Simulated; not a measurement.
## TaAlO₄ (Cmmm)

Computed with DFT r2SCAN, scalar-relativistic, plane waves, PAW.

Cutoff 500 eV; k points 6×6×10 on the computed 6-atom cell (Γ-centred); Gaussian smearing, width 0.02 eV; no spin polarisation.

The structure is relaxed at this level of theory with its symmetry kept. Whether it is the stable form of this composition wasn't checked.

Symmetry: Cmmm, No. 65, orthorhombic system. The conventional cell has a = 6.379 Å, b = 6.497 Å, c = 2.987 Å, α = 90.00°, β = 90.00°, γ = 90.00°. Ta (site symmetry mmm) is surrounded by 6 O at 1.97 to 1.99 Å. Al (site symmetry mmm) is surrounded by 6 O at 1.93 to 1.94 Å. Around O (site symmetry 2mm) lie 2 Al at 1.93 Å and 1 Ta at 1.97 Å. Around O (site symmetry m2m) lie 1 Al at 1.94 Å and 2 Ta at 1.99 Å.

| Property | Result |
| --- | --- |
| Volume per atom | 10.32 Å³ |
| Formation energy from the elements' standard states (uncorrected) | -3.152 eV/atom |
| Generalised Kohn–Sham band gap | 2.41 eV, direct at Γ |
| Löwdin character of the top 1 eV of the valence band | O 2p 96 % |
| Löwdin character of the lowest 1 eV of the conduction band | Ta 5d 74 %, O 2p 18 % |
| Electron masses at the edge by Cartesian direction of the standard setting (m_e; degenerate bands sorted by energy; no spin-orbit coupling) | x: 2.5; y: 1.5; z: 0.43 |
| Hole masses at the edge by Cartesian direction of the standard setting (m_e; degenerate bands sorted by energy; no spin-orbit coupling) | x: 1.7; y: 1.5; z: 1.7 |
| Bulk modulus | 229 GPa |
| Its pressure derivative | 5.7 |
| Bader charges (e) | Ta (1 in the cell) 3.05, Al (1 in the cell) 2.60, O (2 in the cell) -1.48, O (2 in the cell) -1.34 |

Spin-orbit coupling is left out, which matters for the bands of heavy elements.

Time and hardware: 10 of the runs behind this took 4.1 s to 1.9 min of wall time each (median 98 s), on one thread (processor not recorded). Among them: r2SCAN fixed-volume relaxation (4 runs), 97 s to 1.8 min each; r2SCAN cell relaxation, 1.8 min; r2SCAN single point, 1.9 min. The times give a sense of scale, and aren't a controlled comparison. The program was a development build.
